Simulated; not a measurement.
**What U does to YbP (Fm-3m)**

The source of the geometry is a structure as deposited in COD; atoms and cell stay fixed.

Common settings: PBE, 10×10×10 k mesh, Fermi–Dirac smearing of 0.05 eV. PAW means the program on its default frozen-core files; LAPW is all-electron LAPW. Site moments are integrated in spheres about the atoms, whose radii differ between the methods.

Input of the first run:

```yaml
crystal:
  lattice:
    - [0.0, 2.77575, 2.77575]
    - [2.77575, 0.0, 2.77575]
    - [2.77575, 2.77575, 0.0]
  atoms:
    - { symbol: Yb, position: [0.5, 0.5, 0.5], spin: 1.0 }
    - { symbol: P, position: [0.0, 0.0, 0.0] }
magnetization:
  spin_polarized: true
kpoints:
  mp_grid: { grid: [10, 10, 10] }
scf:
  occupations: { method: fermi_dirac, width: 0.05 }
hamiltonian:
  xc: pbe
  pseudopotentials: { kind: paw }
output:
  forces: true
  stress: true
  eigenvalues: true
  hubbard: { sites: [{ species: Yb, l: f }] }
  populations: true
  write_density: true
  write_potential: true
  elf: true
  volumetric_format: npy
```

Command: `dft run input.yaml --threads 1 --pin off --max-ram 3072MiB --backend cpu --events-out ev --progress --plain --runs-dir out`

The input for «U = 4.5 eV on Yb f» by LAPW differs from it in these lines, output keys apart:

```diff
-  pseudopotentials: { kind: paw }
+  pseudopotentials: { kind: all_electron, lapw: { basis_error: 0.001 } }
+  hubbard: { sites: [{ species: Yb, l: f, u_eff: 4.5 }] }
```

The largest moment can sit on different atoms in different rows. U is Dudarev's effective value on Löwdin-orthogonalised free-atom orbitals with fully localised double counting, unless a row says otherwise (a row with U and J takes Liechtenstein's form); the search for lower states is left at its default. Gaps are Kohn–Sham gaps on the k mesh over both spins.

| run | largest site moment PAW (μB) | largest site moment LAPW (μB) | gap PAW (eV) | gap LAPW (eV) | Yb f electrons PAW | electrons LAPW | P PAW (GPa) | P LAPW (GPa) |
| --- | --- | --- | --- | --- | --- | --- | --- | --- |
| no U | 0.00 | 0.00 | metal | metal | 13.53 | 13.50 | 2.4 | 2.4 |
| U = 1.5 eV on Yb f | 0.00 | 0.00 | metal | metal | 13.57 | 13.57 | 3.2 | 3.2 |
| U = 3 eV on Yb f | 0.50 | 0.52 | metal | metal | 13.46 | 13.45 | 4.0 | 4.0 |
| U = 4.5 eV on Yb f | 0.00 | 0.61 | metal | metal | 13.71 | 13.39 | 4.9 | 3.9 |
| U = 7 eV on Yb f | 0.89 | 0.92 | metal | metal | 13.11 | 13.08 | 1.4 | 1.0 |

PAW and LAPW ended in different states for: U = 4.5 eV on Yb f. With U on an open shell several self-consistent fillings exist, and such rows don't measure the error of the PAW files.

Give the eigenvalues of the occupation matrix of Yb1 f for «U = 1.5 eV on Yb f» by LAPW.

Majority spin: 0.95, 0.95, 0.95, 0.98, 0.98, 0.98, 1.00. Minority spin: 0.95, 0.95, 0.95, 0.98, 0.98, 0.98, 1.00.

Spin–orbit coupling is left out although heavy atoms are present. In at least one run the program's final test of stability wasn't made or came to no verdict. With open f shells a run can end in a state that isn't the lowest. The magnetic state is the one that this cell and start allow. It needn't be the compound's measured order, which may need a larger cell or be absent.

Run times: 10 timed runs behind this (inputs of 2 atoms) took 9.6 s to 6.9 min of wall time each (median 2 min), on one thread of Arm Neoverse V2. The hosts were shared, so the times are rough. The program was a development build.
